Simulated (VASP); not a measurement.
# HCl (Imm2) in VASP: a series of runs, part 2 of 2

VASP 6.6.1. The steps go on from the part before.

### 3 Single point, LDA

The input, INCAR:

```
ALGO     = Normal         # electronic algorithm
EDIFF    = 1E-6           # SCF threshold, eV
ENCUT    = 520            # plane-wave cutoff, eV
ISIF     = 2              # what is computed and relaxed
ISMEAR   = 0              # smearing method
LASPH    = T              # aspherical terms in the spheres
LCHARG   = F              # write CHGCAR
LREAL    = F              # projectors in reciprocal space
LWAVE    = F              # write WAVECAR
NBANDS   = 11             # bands
NELM     = 100            # most SCF steps
PREC     = Accurate       # precision mode
SIGMA    = 0.05           # smearing width, eV
```

The input, KPOINTS:

```
k-points
0
Gamma
  8 8 8
```

The input, POSCAR:

```
HCl
1.0
   -2.2436823241      3.0341785855      1.9488866274
    2.2436823241     -3.0341785855      1.9488866274
    2.2436823241      3.0341785855     -1.9488866274
H Cl
1 1
Direct
    0.6865240000      0.6865240000      0.0000000000
    0.9814760000      0.9814760000      0.0000000000
```

Potentials or basis: VASP PAW LDA potentials, release 64 (H, Cl).

Run with:

```console
> cat potpaw_LDA.64/H/POTCAR potpaw_LDA.64/Cl/POTCAR > POTCAR
> mpirun -np 1 vasp_std > vasp.out
```

Wall time 27 s (1 thread of Intel Xeon Platinum 8488C (Sapphire Rapids), shared host); peak memory 0.17 GiB.

It converged, with:

```yaml
Free_energy: -6.0522 eV
Pressure: 6.4 GPa
Largest_force: 6.158 eV/Å
Band_gap_on_the_k_mesh: 5.56 eV, direct
```

Forces in eV/Å, atoms in the order of the input:
```
H    0.000  0.000 -6.158
Cl   0.000  0.000  6.158
```

Stress tensor (GPa, compression positive):
```
-0.72  0.00  0.00
 0.00 -0.91  0.00
 0.00  0.00 20.78
```

Levels at points of the mesh, in eV from the valence-band top:
```
           k point  band 2  band 3  band 4  band 5  band 6  band 7
(0.00, 0.00, 0.00)   -3.83   -0.07    0.00    5.56    8.45   11.97
(0.50, 0.00, 0.00)   -4.89   -0.32   -0.13    8.29   10.11   11.04
(0.00, 0.50, 0.00)   -4.85   -0.44   -0.28    8.28    9.52   11.05
(0.50, 0.50, 0.00)   -3.87   -1.03   -0.08    6.58    9.89   10.03
(0.50, 0.50, 0.50)   -3.94   -0.96   -0.48    6.42    8.88   11.35
```

Caveat: forces of over 1 eV/Å show positions far from the minimum, so gaps and moduli don't describe the material at rest. LDA gaps usually lie below the measured ones, often by a third to a half.

### 4 Single point, LDA

The input, INCAR:

```
SYSTEM = HCl
PREC = Accurate
ENCUT = 520
EDIFF = 1E-6
ISMEAR = 0
SIGMA = 0.05
LREAL = .FALSE.
LASPH = .TRUE.
NELM = 100
ALGO = Normal
ISIF = 2
LWAVE = .FALSE.
LCHARG = .FALSE.
GGA = CA
NBANDS = 11
```

The input, KPOINTS:

```
Automatic mesh
0
G
  8 8 8
  0 0 0
```

The input, POSCAR:

```
HCl
1.0
   -2.1852698105      2.9551861203      2.0544670329
    2.1852698105     -2.9551861203      2.0544670329
    2.1852698105      2.9551861203     -2.0544670329
H Cl
1 1
Direct
    0.6865240000      0.6865240000      0.0000000000
    0.9814760000      0.9814760000      0.0000000000
```

Potentials or basis: VASP PAW LDA potentials, release 64 (H, Cl).

Run with:

```console
> cat potpaw_LDA.64/H/POTCAR potpaw_LDA.64/Cl/POTCAR > POTCAR
> mpirun -np 1 vasp_std > vasp.out
```

OUTCAR:

```text
SYSTEM = HCl
   PREC = Accurate
   ENCUT = 520
   EDIFF = 1E-6
   ISMEAR = 0
   LREAL = .FALSE.
   LASPH = .TRUE.
   NELM = 100
   ISIF = 2
   GGA = CA

 ion  position               nearest neighbor table
   1  0.687  0.687  0.000-   2 1.21
   2  0.981  0.981  0.000-   1 1.21

  LATTYP: Found a body centered orthorhombic cell.
 ALAT       =     4.1089340658
 B/A-ratio  =     1.0636674989
 C/A-ratio  =     1.4384198300

  Lattice vectors:

 A1 = (   2.1852698105,  -2.9551861203,   2.0544670329)
 A2 = (  -2.1852698105,  -2.9551861203,  -2.0544670329)
 A3 = (   2.1852698105,   2.9551861203,  -2.0544670329)

Analysis of symmetry for initial positions (statically):
=====================================================================
 Subroutine PRICEL returns:
 Original cell was already a primitive cell.

 Routine SETGRP: Setting up the symmetry group for a
 body centered orthorhombic supercell.

 Subroutine GETGRP returns: Found  4 space group operations
 (whereof  4 operations were pure point group operations)
 out of a pool of  8 trial point group operations.

The static configuration has the point symmetry C_2v.

[... 165 lines left out ...]
 fundamental gap:      5.1990695962
 Fermi energy:        -3.9291922085

 k-point     1 :       0.0000    0.0000    0.0000
  band No.  band energies     occupation
      1     -18.0060      2.00000
      2      -7.9379      2.00000
      3      -4.1815      2.00000
      4      -4.1406      2.00000
      5       1.0585      0.00000
      6       4.3858      0.00000
      7       8.0788      0.00000
      8       8.1160      0.00000
      9       9.6651      0.00000
     10      10.5009      0.00000
     11      11.1085      0.00000
[... 309 lines left out ...]
 k-point    24 :       0.2500    0.3750   -0.0000
  band No.  band energies     occupation
      1     -17.8102      2.00000
      2      -8.6712      2.00000
      3      -4.7767      2.00000
      4      -4.4899      2.00000
      5       4.5351      0.00000
      6       4.9942      0.00000
      7       5.6332      0.00000
      8       7.7243      0.00000
      9       9.5737      0.00000
     10      10.0641      0.00000
     11      12.2701      0.00000

 [... further k-points ...]
[... 5 lines left out ...]
  --------------------------------------------------------------------------------------
  -------------------------------------------------------------------------------------
  Total       -0.2609528     -0.3370143      3.3329663      0.0000000      0.0000000      0.0000000
  in kB       -7.8781374    -10.1744231    100.6218804      0.0000000      0.0000000      0.0000000
  external PRESSURE =      27.5231066 kB  Pullay stress =       0.0000000 kB

 VOLUME and BASIS-vectors are now :
 -----------------------------------------------------------------------------
  energy-cutoff  :      520.00
  volume of cell :       53.07
      direct lattice vectors                 reciprocal lattice vectors
    -2.185269810  2.955186120  2.054467033     0.000000000  0.169194081  0.243372121
     2.185269810 -2.955186120  2.054467033     0.228804698  0.000000000  0.243372121
     2.185269810  2.955186120 -2.054467033     0.228804698  0.169194081  0.000000000

 POSITION                                       TOTAL-FORCE (eV/Angst)
 -----------------------------------------------------------------------------------
      0.00000      0.00000      2.82088         0.000000      0.000000     -2.935361
      0.00000      0.00000      4.03282        -0.000000     -0.000000      2.935361
 -----------------------------------------------------------------------------------
    total drift:                                0.000001      0.000002      0.000324

  FREE ENERGIE OF THE ION-ELECTRON SYSTEM (eV)
  ---------------------------------------------------
  free  energy   TOTEN  =        -6.3340286682 eV

  energy  without entropy=       -6.3340286682  energy(sigma->0) =       -6.33402867
```

stdout:

```text
POSCAR found type information on POSCAR H Cl
 POSCAR found :  2 types and       2 ions
 scaLAPACK will be used
 LDA part: xc-table for (Slater(with rela. corr.)+CA(PZ))
 , standard interpolation
 POSCAR, INCAR and KPOINTS ok, starting setup
 FFT: planning ... GRIDC
 FFT: planning ... GRID_SOFT
 FFT: planning ... GRID
 WAVECAR not read
 entering main loop
```

It took 24 s on 1 thread of Intel Xeon Platinum 8488C (Sapphire Rapids), shared host; peak memory 0.17 GiB.

What came out:

```
Free energy            : -6.3340 eV
Pressure               : 2.8 GPa
Largest force          : 2.935 eV/Å
Band gap on the k mesh : 5.20 eV, direct
```

Forces on the atoms (eV/Å):
```
H    0.000  0.000 -2.935
Cl   0.000  0.000  2.935
```

Levels at points of the mesh, in eV from the valence-band top:
```csv
k point,band 1,band 2,band 3,band 4,band 5,band 6,band 7,band 8
"(0.00, 0.00, 0.00)",-13.87,-3.80,-0.04,0.00,5.20,8.53,12.22,12.26
"(0.50, 0.00, 0.00)",-13.68,-4.67,-0.39,-0.15,8.19,9.61,11.02,11.15
"(0.00, 0.50, 0.00)",-13.66,-4.62,-0.54,-0.34,8.12,9.45,10.22,11.44
"(0.50, 0.50, 0.00)",-13.76,-3.86,-1.08,-0.08,6.13,10.05,10.13,11.93
"(0.50, 0.50, 0.50)",-13.71,-3.97,-0.99,-0.45,5.92,8.93,11.41,14.21
```

Caveat: forces of over 1 eV/Å show positions far from the minimum, so gaps and moduli don't describe the material at rest.
